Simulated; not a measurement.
Density of states of a SnAu cell (a random packing of atoms, relaxed), per eV and atom, broadened by Gaussian smearing of width 0.1 eV and averaged over bins of 0.2 eV, from 8 eV under the Fermi level at most up to where the solved bands end.

Theory: DFT PBEsol, scalar-relativistic, plane waves, PAW.

Cutoff 420 eV; k points 5×8×6 on the computed 8-atom cell (Γ-centred); Gaussian smearing, width 0.10 eV; no spin polarisation.

```xyz
8
Lattice="7.5270 0.9723 0.0732 0.9741 4.4284 0.4425 -0.0265 0.4266 5.6290" Properties=species:S:1:pos:R:3 pbc="T T T"
Sn    7.6885    2.1413    3.8675
Sn    4.4124    4.9996    4.6016
Sn    7.1611    3.9404    1.0033
Sn    2.3948    3.4720    2.1340
Au    3.3476    0.9462    1.3871
Au    5.2744    2.6369    2.5534
Au    1.9843    2.9611    4.9457
Au    5.3483    2.4802    5.3675
```

```tsv
E − E_F (eV)	total	Au 5d	Sn 5p	Sn 5s	Au 6s
-7.95	0.546	0.146	0.063	0.292	0.040
-7.75	0.407	0.122	0.050	0.207	0.025
-7.55	0.403	0.135	0.042	0.204	0.019
-7.35	0.213	0.075	0.019	0.108	0.009
-7.15	0.066	0.025	0.005	0.034	0.002
-6.95	0.088	0.034	0.018	0.019	0.017
-6.75	0.327	0.154	0.067	0.028	0.074
-6.55	0.448	0.236	0.086	0.035	0.086
-6.35	0.553	0.338	0.104	0.027	0.079
-6.15	0.849	0.578	0.153	0.026	0.085
-5.95	1.375	1.067	0.201	0.027	0.071
-5.75	1.787	1.461	0.210	0.029	0.076
-5.55	1.908	1.612	0.189	0.032	0.063
-5.35	1.753	1.475	0.193	0.030	0.043
-5.15	1.860	1.578	0.202	0.027	0.040
-4.95	1.866	1.619	0.172	0.023	0.039
-4.75	1.880	1.661	0.138	0.025	0.043
-4.55	2.128	1.893	0.142	0.030	0.048
-4.35	1.776	1.571	0.126	0.028	0.039
-4.15	1.594	1.386	0.124	0.031	0.039
-3.95	1.202	1.022	0.093	0.036	0.040
-3.75	1.512	1.292	0.108	0.057	0.040
-3.55	1.422	1.182	0.121	0.064	0.040
-3.35	0.934	0.714	0.105	0.061	0.041
-3.15	0.630	0.427	0.094	0.058	0.040
-2.95	0.581	0.346	0.118	0.063	0.043
-2.75	0.536	0.266	0.148	0.064	0.047
-2.55	0.460	0.194	0.147	0.063	0.044
-2.35	0.421	0.158	0.145	0.061	0.045
-2.15	0.445	0.146	0.177	0.063	0.044
-1.95	0.457	0.127	0.199	0.068	0.047
-1.75	0.441	0.108	0.212	0.059	0.043
-1.55	0.440	0.101	0.211	0.064	0.046
-1.35	0.383	0.083	0.194	0.049	0.039
-1.15	0.430	0.089	0.226	0.054	0.041
-0.95	0.419	0.080	0.232	0.051	0.033
-0.75	0.363	0.064	0.198	0.048	0.032
-0.55	0.363	0.062	0.199	0.047	0.035
-0.35	0.407	0.062	0.231	0.050	0.039
-0.15	0.395	0.056	0.223	0.050	0.039
0.05	0.416	0.052	0.231	0.056	0.048
0.25	0.400	0.047	0.229	0.050	0.043
0.45	0.466	0.052	0.273	0.051	0.052
0.65	0.398	0.041	0.231	0.047	0.045
0.85	0.344	0.034	0.202	0.036	0.040
1.05	0.442	0.038	0.263	0.040	0.052
1.25	0.434	0.037	0.261	0.038	0.049
1.45	0.482	0.039	0.286	0.044	0.060
1.65	0.423	0.032	0.258	0.032	0.050
1.85	0.433	0.031	0.259	0.026	0.057
2.05	0.438	0.030	0.267	0.025	0.054
2.25	0.405	0.026	0.249	0.024	0.052
2.45	0.489	0.030	0.297	0.027	0.068
2.65	0.398	0.023	0.242	0.017	0.057
```

The columns after the total are the largest Löwdin projections on the valence shells of the potentials, so they needn't add up, and the weight of a shell that a potential lacks goes to other orbitals. The cell has no gap on the mesh.

Spin-orbit coupling is left out, which matters for the bands of heavy elements.

Cost: 2 runs of about 20 core-minutes in all (earlier runs that led there not counted), on Intel Xeon Processor @ 2.50GHz (Skylake/Cascade Lake) (shared hosts).